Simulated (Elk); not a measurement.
Deforming Mg$_{2}$Ge

```
CELL_PARAMETERS angstrom
0.00000 3.18430 3.18430
3.18430 0.00000 3.18430
3.18430 3.18430 0.00000
ATOMIC_POSITIONS crystal
Mg 0.75000 0.75000 0.75000
Mg 0.25000 0.25000 0.25000
Ge 0.00000 0.00000 0.00000
```

Atoms are numbered in the order listed.

The cell is the one relaxed in the Materials Project (mp-408), not relaxed further here; entries there can be hypothetical.

Level of theory: DFT, PBE, all-electron APW+lo, Dirac cores, scalar-relativistic bands in Elk 11.2.3 with local patches.

Numerical set-up: a Γ-centred 9×9×9 k mesh, Fermi–Dirac smearing of 0.0272 eV, R·Kmax = 8 on the mean sphere radius, lmax = 10, no spin polarisation; local orbitals for empty d or f shells were added to the species files; no run of a second program bears this one out, and levels, gaps and moments can depend on Elk's basis and start.

Semilocal functionals give too small gaps.

x, y and z are the Cartesian axes of the cell as listed; fractional coordinates follow a strain, and an engineering shear is twice the off-diagonal strain component.

Vzz stands for the principal value of largest size of the field-gradient tensor, whatever its axis.

Problem. With this change (equal xy, yz and zx engineering shear strains of -3 %), what becomes of the field gradients?

Solution. Vzz in 10²¹ V/m²: Mg1 0 → -0.36 (η = 0.00), Ge3 0 → -3.16 (η = 0.00).

With equal xy, yz and zx engineering shear strains of -1 %: Vzz in 10²¹ V/m²: Mg1 0 → -0.12 (η = 0.00), Ge3 0 → -1.07 (η = 0.00).

Problem. With this change (equal xy, yz and zx engineering shear strains of +2 %), what becomes of the field gradients?

Solution. Vzz in 10²¹ V/m²: Mg1 0 → 0.23 (η = 0.00), Ge3 0 → 2.13 (η = 0.00).

Problem. With this change (equal xy, yz and zx engineering shear strains of -2 %), what becomes of the field gradients?

Solution. Vzz in 10²¹ V/m²: Mg1 0 → -0.24 (η = 0.00), Ge3 0 → -2.13 (η = 0.00).

Problem. With this change (equal xy, yz and zx engineering shear strains of +3 %), what becomes of the field gradients?

Solution. Vzz in 10²¹ V/m²: Mg1 0 → 0.34 (η = 0.00), Ge3 0 → 3.16 (η = 0.00).

Cost: 6 timed runs behind this (inputs of 3 atoms) took 66 s to 2.7 min of wall time each (median 66 s), on one thread of Arm Neoverse N1 or Intel Xeon 6975P-C (Granite Rapids). Launch command: `OMP_NUM_THREADS=1 elk`. The hosts were shared with other jobs, which can slow a run.
